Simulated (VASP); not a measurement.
Here is a VASP 6.6.1 calculation.

The input INCAR:

```
SYSTEM = SrGaSiH
PREC = Accurate
ENCUT = 520
EDIFF = 1E-7
ISMEAR = -1
SIGMA = 0.03
LREAL = .False.
LASPH = .True.
NELM = 100
ALGO = Fast
ISIF = 2
LWAVE = .False.
LCHARG = .False.
GGA = PE
NBANDS = 22
```

KPOINTS

```
regular mesh
0
Gamma
  7 7 6
  0 0 0
```

Contents of POSCAR:

```
SrGaSiH
1.0
    4.1880995698      0.0000000000      0.0000000000
   -2.0940497849      3.6270006210      0.0000000000
    0.0000000000      0.0000000000      5.0025000000
Sr Ga Si H
1 1 1 1
Direct
    0.0000000000      0.0000000000      0.0000000000
    0.6666666667      0.3333333333      0.5494000000
    0.3333333333      0.6666666667      0.4444000000
    0.6666666667      0.3333333333      0.9031000000
```

Potentials or basis: VASP PAW PBE potentials, release 64 (Sr_sv, Ga_d, Si, H).

The run is started by

```console
$ cat potpaw_PBE.64/Sr_sv/POTCAR potpaw_PBE.64/Ga_d/POTCAR potpaw_PBE.64/Si/POTCAR potpaw_PBE.64/H/POTCAR > POTCAR
$ mpirun -np 1 vasp_std > vasp.out
```

Q: Predict the largest force.

A: 0.014 eV/Å.

Q: What does it give for the band gap on the k mesh?

A: 0.53 eV, indirect (least direct gap 1.12 eV).

Q: What does it give for the pressure?

A: 0.1 GPa.

Stress tensor (GPa, compression positive):
```
 0.19  0.00  0.00
 0.00  0.19  0.00
 0.00  0.00 -0.06
```

Caveat: an odd mesh through Γ misses points on the zone boundary, where band edges often lie. A hybrid or GW would open this gap; PBE tends to underestimate it.

Run time: the PBE single point behind this (4 atoms in its input) took 2.2 min of wall time on one MPI rank of Intel Xeon Platinum 8259CL (Skylake/Cascade Lake). The host was shared, so the time is rough.
